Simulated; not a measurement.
## Energy ranking of Re structures

Method: DFT r2SCAN, scalar-relativistic, plane waves, PAW. Settings: cutoff 500 eV, Γ-centred meshes no coarser than 0.19 Å⁻¹ for metals and 0.3 Å⁻¹ for insulators (2π included), Gaussian smearing.

These are static lattice energies at zero pressure. The comparison covers the computed candidates alone. The k mesh leaves about 4 meV/atom of noise in metals. Spin–orbit coupling is left out. No run is spin-polarised.

```csv
#,started from,space group,atoms,V (Å³/atom),ΔE (meV/atom),gap on mesh (eV)
1,database cell,P6_3/mmc (No. 194),4,14.7,0,0.00
2,database cell,P6_3/mmc (No. 194),2,14.7,3,0.00
3,database cell,R-3m (No. 166),3,14.7,14,0.00
4,database cell,Fm-3m (No. 225),1,14.8,64,0.00
5,beta-tungsten (A15) type,Pm-3n (No. 223),8,14.9,156,0.00
6,omega type,P6/mmm (No. 191),3,14.9,179,0.00
7,bcc type,Im-3m (No. 229),1,14.8,274,0.00
8,"black phosphorus type, changed",Fmmm (No. 69),2,15.8,709,0.00
9,alpha-gallium type,Cmce (No. 64),4,16.8,787,0.00
10,beta-tin type,I4_1/amd (No. 141),2,16.2,1066,0.00
11,simple hexagonal type,P6/mmm (No. 191),1,16.0,1112,0.00
12,alpha-boron type,R-3m (No. 166),12,20.4,1243,0.00
13,simple cubic type,Pm-3m (No. 221),1,16.8,1446,0.00
14,diamond type,Fd-3m (No. 227),2,22.1,1625,0.00
```

The first two are tied within the noise. The first: Space group P6_3/mmc (No. 194), hexagonal, a = 2.760 Å, c = 8.903 Å. Around Re on Wyckoff site a (2 atoms of the primitive cell) lie 12 Re at 2.74–2.76 Å; around Re on Wyckoff site c (2 atoms of the primitive cell) lie 12 Re at 2.74–2.76 Å.

```cif
data_structure
_symmetry_space_group_name_H-M 'P6_3/mmc'
_symmetry_Int_Tables_number 194
_cell_length_a 2.7603
_cell_length_b 2.7603
_cell_length_c 8.9027
_cell_angle_alpha 90.000
_cell_angle_beta 90.000
_cell_angle_gamma 120.000
_cell_volume 58.74
loop_
_atom_site_label
_atom_site_type_symbol
_atom_site_symmetry_multiplicity
_atom_site_Wyckoff_symbol
_atom_site_fract_x
_atom_site_fract_y
_atom_site_fract_z
_atom_site_occupancy
Re1 Re 2 a 0.00000 0.00000 0.00000 1
Re2 Re 2 c 0.33333 0.66667 0.25000 1
```

The second: Space group P6_3/mmc (No. 194), hexagonal, a = 2.758 Å, c = 4.461 Å. Around Re lie 12 Re at 2.74–2.76 Å.

Timing: 22 of the runs behind this (r2SCAN cell relaxation) took 18 s to 9.4 min of wall time each (median 69 s), on 1 to 4 threads of Arm Neoverse N1 or Arm Neoverse V2 (where recorded). Some hosts were shared with other jobs. The program was a development build.
